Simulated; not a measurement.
Predict the output of the script below (the DFT code, driven from Python).

`la3pb_robust.py`
```python
# -*- coding: utf-8 -*-
import dft as az


def main():
    crystal = (
        az.Lattice.of((5.07332315, 0.0, 0.0), (0.0, 5.07332315, 0.0), (0.0, 0.0, 5.07332315))
        .atom("La", (0.5, 0.5, 0.0))
        .atom("La", (0.5, 0.0, 0.5))
        .atom("La", (0.0, 0.5, 0.5))
        .atom("Pb", (0.0, 0.0, 0.0))
    )

    calc = crystal.calculation()
    calc = calc.functional("pbesol", dispersion="d3bjatm").basis(18 * az.Ha)
    calc = calc.mixing("msr1").kpoints(spacing=0.23)
    calc = calc.occupations("Fermi-Dirac")

    token = az.CancelToken()


    def watch(event):
        if event["event"] == "scf_iter":
            row = event["data"]
            print(f"iteration {row['iter']:2d}  Harris-Foulkes {row['harris_foulkes_ev']:.5f} eV  residual {row['dr2_ev']:.2e} eV")
            if row["dr2_ev"] < 1e-3:
                token.cancel()


    try:
        calc.session().plan().execute(on_event=watch, cancel=token)
        print("finished before the stop was seen")
    except az.CancelledError:
        print("stopped by the token")


if __name__ == "__main__":
    main()
```

```console
$ python la3pb_robust.py
iteration  1  Harris-Foulkes -30242.51655 eV  residual 6.44e-02 eV
iteration  2  Harris-Foulkes -30242.50797 eV  residual 2.69e-02 eV
iteration  3  Harris-Foulkes -30242.50146 eV  residual 5.17e-04 eV
stopped by the token
```

Notes:
- The settings weren't tested for convergence.
- Dispersion corrections can be off by several per cent in the lattices of metals, and by several GPa in the pressure at a fixed cell.
- Spin-orbit coupling, which matters for elements this heavy, is left out.
- This cell is a computed structure, which may not be the phase found in nature.
- It ran for 5.4 s on 1 thread of Arm Neoverse N1, with other jobs on the host, peak memory 0.45 GiB.

(A comment or docstring line of the script was reworded after the run, the code is as it ran; lines on the test bed's own set-up are left out of the output.)
